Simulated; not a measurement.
A plane-wave DFT run (scalar-relativistic PAW potentials unless the input names others): input and command.

```yaml
crystal:
  lattice:
    - [3.8346141181, 0.0, 0.0]
    - [0.0, 3.8346141181, 0.0]
    - [0.0, 0.0, 3.8346141181]
  atoms:
    - { symbol: Cd, position: [0.5, 0.5, 0.5] }
    - { symbol: Ni, position: [0.5, 0.0, 0.0] }
    - { symbol: Ni, position: [0.0, 0.5, 0.0] }
    - { symbol: Ni, position: [0.0, 0.0, 0.5] }
    - { symbol: C, position: [0.0, 0.0, 0.0] }
basis:
  ecutwfc: "20 eV"
kpoints:
  mp_grid: { grid: [10, 10, 10] }
hamiltonian:
  xc: pbe
scf:
  occupations: { method: gaussian, width: 0.1 }
  max_iter: 60
output:
  forces: true
  eigenvalues: true
  stress: true
```

```bash
dft run input.yaml --threads 1 --pin off --max-ram 2560MiB --backend cpu --events-out ev --progress --plain --runs-dir out
```

Will this input run?

The program refuses it, because of a cutoff far too low (basis.ecutwfc: 420 → "20 eV"). With the sound run's settings it is accepted.

Abridged log:
```
Error: inconsistent input (basis.ecutwfc, kpoints): the smallest per-k basis holds n_pw = 7 plane waves (k-point 0, counted from 0 among those solved) but the deck needs at least 40 band(s) per channel, and no run solves more bands than the smallest per-k basis has plane waves; raise basis.ecutwfc until the smallest per-k basis, which caps the automatic band count, holds at least 40 plane waves
```